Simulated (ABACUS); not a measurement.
Ca3SnO:

```
Sn Ca O
1.0
     4.83400    0.00000    0.00000
     0.00000    4.83400    0.00000
     0.00000    0.00000    4.83400
Sn Ca O
1 3 1
Direct
  0.00000 0.00000 0.00000
  0.50000 0.50000 0.00000
  0.50000 0.00000 0.50000
  0.00000 0.50000 0.50000
  0.50000 0.50000 0.50000
```

```yaml
Program: ABACUS 3.10.1
Task: single point
Functional: PBE
Potentials_or_basis: PseudoDojo NC SR 0.4.1 PBE standard
Cutoff: 1143 eV
Density_cutoff: 4572 eV
Basis: plane waves
k_mesh: 6 × 6 × 6
Occupations: fermi-dirac, width 0.05 eV
Spin: no spin polarisation
```

On this cell: pressure 0.3 GPa; largest force zero by symmetry; band gap on the k mesh none (metal or under the smearing width).

The same run follows on a disturbed copy (atoms moved at random, drawn with an rms of 0.05 Å):

```
CELL_PARAMETERS angstrom
4.83400 0.00000 0.00000
0.00000 4.83400 0.00000
0.00000 0.00000 4.83400
ATOMIC_POSITIONS crystal
Sn 0.00240 0.00067 0.99517
Ca 0.50895 0.49783 0.99303
Ca 0.50771 0.99692 0.49873
Ca 0.99282 0.49026 0.49265
O 0.50262 0.49756 0.49653
```

Problem. What does the disturbed cell give?

Solution. The energy (extrapolated to zero smearing) moves by +4.0 meV/atom; pressure 0.3 GPa; largest force 0.438 eV/Å; band gap on the k mesh none (metal or under the smearing width).

Forces in eV/Å, atoms in the order of the input:
```
Sn   0.017 -0.072  0.004
Ca  -0.234  0.015  0.080
Ca  -0.215 -0.052 -0.075
Ca   0.417  0.134  0.021
O    0.016 -0.025 -0.030
```

Of two timed runs behind this (PBE single point; inputs of 5 atoms), the shorter needed 18 s of wall time and the longer 94 s, on 4 MPI ranks of Intel Xeon Platinum 8559C (Emerald Rapids). Launch command: `OMP_NUM_THREADS=1 mpirun -np 4 abacus > log`. The hosts were shared with other jobs.
